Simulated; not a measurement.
**BaHCl: settings compared**

input.yaml:

```yaml
crystal:
  lattice:
    - [4.39039739, 0.0, 0.0]
    - [0.0, 4.39039739, 0.0]
    - [0.0, 0.0, 7.17324002]
  atoms:
    - { symbol: Ba, position: [0.0, 0.5, 0.215] }
    - { symbol: Ba, position: [0.5, 0.0, 0.785] }
    - { symbol: H, position: [0.0, 0.0, 0.0] }
    - { symbol: H, position: [0.5, 0.5, 0.0] }
    - { symbol: Cl, position: [0.0, 0.5, 0.65] }
    - { symbol: Cl, position: [0.5, 0.0, 0.35] }
  symmetry: { tolerance: 0.0003 }
kpoints:
  mp_grid: { grid: [4, 4, 3], shift: [0, 0, 0] }
magnetization:
  spin_polarized: false
scf:
  occupations: { method: fermi_dirac }
hamiltonian:
  pseudopotentials: { kind: paw }
  xc: pbe
basis:
  ecutwfc: 420
output:
  forces: true
  stress: true
  eigenvalues: true
```

Run with:

```bash
dft run input.yaml --threads 1 --pin off --max-ram 2560MiB --backend cpu --events-out ev --progress --plain --runs-dir out
```

Origin of the cell: a database entry, scaled a little.

The smearing width isn't typed, so it takes its default of 0.1 eV.

Output of this run (shortened):

```
SCF iter   1: F=—  HF=-14099.401425 eV  Δρ=9.08e-4  dr2=7.79e-4
SCF iter   2: F=—  HF=-14099.403020 eV  Δρ=5.76e-4  dr2=3.09e-4
SCF iter   3: F=—  HF=-14099.403189 eV  Δρ=3.25e-4  dr2=7.52e-5
SCF iter   4: F=—  HF=-14099.403372 eV  Δρ=5.54e-5  dr2=5.27e-6
SCF iter   5: F=—  HF=-14099.403372 eV  Δρ=2.48e-5  dr2=1.25e-6
SCF iter   6: F=-14099.403372 eV  HF=-14099.403372 eV  Δρ=5.58e-6  dr2=7.81e-8
SCF 1 converged in 6 iterations: F = -14099.403372 eV  dr2 = 7.81e-8
SCF converged after 6 iterations
Free energy (F): -14099.403372 eV
Harris-Foulkes:  -14099.403372 eV  (|F-HF|=5.42e-8)
Internal energy: -14099.403372 eV  (E = F + TS)
E sigma→0 (E₀):  -14099.403372 eV
Entropy (-TS):   -0.000000 eV (-0.000 meV/atom)
Fermi energy:    6.950489 eV
--- Per-component energies (eV) ---
  E_band       = -135.299217
  E_kinetic    = 688.127413
  E_local      = -1012.941564  (includes V_loc(G=0)·N_el)
  E_nonlocal   = 173.303760
  E_hartree    = 312.310398
  E_xc         = -571.078567
  E_vxc        = -541.973794  (∫ρ·V_xc dr)
  E_paw        = -11771.117772  (= ΣΔE_a)
  E_vpaw       = -66.431706  (= ΣTr[D̂ρ^β])
  E_aug_tail   = -0.002135  (compensation charges beyond the density's cutoff)
  E_ewald      = -1918.004904
  E_smearing   = -0.000000  (= −TS)
  Σ components = -14099.403372   (vs F -14099.403372, Δ=0.00e0)
--- Forces (eV/Å), atoms counted from 1 ---
  atom   1  Ba     0.000000     0.000000    -0.382205
  atom   2  Ba    -0.000000     0.000000     0.382205
  atom   3  H     -0.000000     0.000000     0.000000
  atom   4  H      0.000000     0.000000    -0.000000
  atom   5  Cl    -0.000000     0.000000     0.103137
  atom   6  Cl     0.000000     0.000000    -0.103137
  max |Σ_I F_I| component: 5.55e-17 eV/Å
--- Stress (GPa, compression-positive) ---
        0.707645       0.000000       0.000000
        0.000000       0.707645      -0.000000
        0.000000      -0.000000       1.353565
  P = ⅓ Tr σ = 0.9230 GPa (9.230 kbar)
```

The same input was run again with these changes:

1. `scf.algorithm` default → direct_min; `basis.xc_grid` default → 1; `scf.n_extra_bands` default → 16
2. `scf.lower_state_search` default → "off"; `basis.ecutrho_ratio` default → 8; `scf.occupations.method` fermi_dirac → tetrahedron_uncorrected
3. `scf.occupations.method` fermi_dirac → methfessel_paxton; `scf.occupations.width` default → 0.15; `basis.xc_grid` default → 2; `accuracy` default → high
4. `scf.mixing.algorithm` default → msr1; `scf.mixing.beta` default → 0.7; `scf.mixing.ndim` default → 4; `hamiltonian.pseudopotentials` { kind: paw } → { kind: nc }; `scf.initial_density.chi_scale` default → 0.3

```
 run        end  SCF iterations  P (GPa)  max force component (eV/Å)  gap on mesh (eV)  moment (μB)  ΔE(σ→0) (meV/atom)
base  converged               6     0.92                       0.382              3.47            –                   0
   1  converged               4     0.92                       0.381              3.47            –                0.00
   2  converged               6     0.92                       0.382              3.47            –                0.00
   3  converged               9     0.92                       0.382              3.47            –                0.00
   4  converged               9     1.02                       0.371              3.46            –                   –
```

Energies are compared only where functional, datasets, charge and starting cell are the same.

Run 4: the cutoff lies below the datasets' advice.

Time of the base run: 5 s of wall time on 1 CPU thread(s) of a shared host, from the program's own first density.
